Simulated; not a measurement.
Crystal: ZrS.

```
Zr S
1.0
     0.00000    2.62500    2.62500
     2.62500    0.00000    2.62500
     2.62500    2.62500    0.00000
Zr S
1 1
Direct
  0.00000 0.00000 0.00000
  0.50000 0.50000 0.50000
```

Base run:

| Property | Result |
| --- | --- |
| Program | unnamed code |
| Functional | BLYP |
| Potentials or basis | built-in PAW |
| Cutoff | 420 eV (not typed: the program's choice for these potentials) |
| k mesh | 9 × 9 × 9 |
| Occupations | fermi-dirac, width 0.05 eV |
| Spin | no spin polarisation |

Its results: band gap on the k mesh none (metal or under the smearing width); pressure 5.4 GPa.

Q: The run is repeated on the same cell with these changes: functional from BLYP to RPBE. What comes out?

A: Band gap on the k mesh none (metal or under the smearing width); pressure 0.8 GPa.

Caveats: the PAW data sets come from PBE, with cores solved anew for the run's functional, which leaves a small shift of forces and pressure.

Wall times with 2 atoms in the input: BLYP band structure, 1.6 s; RPBE band structure, 1.6 s. They ran on 2 threads of Arm Neoverse V1. This isn't a like-for-like benchmark. The hosts were shared, and the program was a development build.
